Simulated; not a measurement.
RbO: distorted cells

Method: DFT PBEsol, scalar-relativistic, plane waves, PAW.

Cutoff 420 eV; k points 8×8×8 on the computed 4-atom cell (Γ-centred); Gaussian smearing, width 0.02 eV; no spin polarisation.

Reference cell:

```
Rb O
1.0
    -2.10050    2.99150    3.53750
     2.10050   -2.99150    3.53750
     2.10050    2.99150   -3.53750
Rb O
2 2
Direct
  0.25000 0.25000 0.00000
  0.75000 0.75000 0.00000
  0.62500 0.00000 0.62500
  0.37500 0.00000 0.37500
```

Each variant moves atoms of this cell by the vectors given, if any (Å), and then applies a symmetric strain (tensor components, Cartesian axes). The reference cell isn't relaxed at this level. Energies are per atom at zero smearing, counted from the lowest variant. Pressure is positive in compression.

1. strain (xx yy zz yz xz xy, %) -2.57 -1.65 -5.11 0.00 0.00 0.00; moves: Rb1 (0.000, 0.000, 0.040); Rb2 (0.000, 0.000, -0.040); O3 (0.000, -0.015, 0.000); O4 (0.000, 0.015, 0.000)
2. strain (xx yy zz yz xz xy, %) 4.44 2.90 4.36 -0.05 -1.00 0.35; moves: Rb1 (0.008, -0.024, 0.032); Rb2 (-0.036, 0.027, 0.034); O3 (0.036, -0.014, 0.020); O4 (-0.009, 0.011, -0.086)
3. strain (xx yy zz yz xz xy, %) -0.10 0.40 -2.85 -1.60 1.01 0.54; moves: Rb1 (-0.013, -0.014, -0.065); Rb2 (0.017, 0.013, 0.055); O3 (-0.007, -0.053, 0.018); O4 (0.003, 0.055, -0.008)
4. strain (xx yy zz yz xz xy, %) 2.73 0.83 1.93 0.02 0.00 0.00; moves: Rb1 (0.000, -0.217, -0.114); Rb2 (0.000, -0.160, 0.011); O3 (0.000, 0.378, 0.141); O4 (0.000, -0.001, -0.039)
5. strain (xx yy zz yz xz xy, %) -1.46 -1.01 3.26 1.77 0.07 -0.22; moves: Rb1 (0.096, 0.006, 0.220); Rb2 (-0.106, 0.077, -0.325); O3 (0.176, -0.050, 0.020); O4 (-0.166, -0.033, 0.085)

| variant | ΔE (meV/atom) | P (GPa) | largest force (eV/Å) | gap on mesh (eV) | space group |
| --- | --- | --- | --- | --- | --- |
| 1 | 0.0 | 3.43 | 1.12 | 1.87 | Immm |
| 2 | 33.3 | -3.56 | 0.40 | 1.43 | P1 |
| 3 | 25.5 | 1.47 | 2.66 | 1.36 | P1 |
| 4 | 333.2 | -1.90 | 4.64 | 1.00 | Cm |
| 5 | 88.8 | 2.74 | 1.67 | 1.98 | P1 |

Timing: 5 timed runs behind this (PBEsol single point; inputs of 4 atoms) took 6.8 to 42 s of wall time each (median 35 s), on one thread (processor not recorded). The program was a development build.
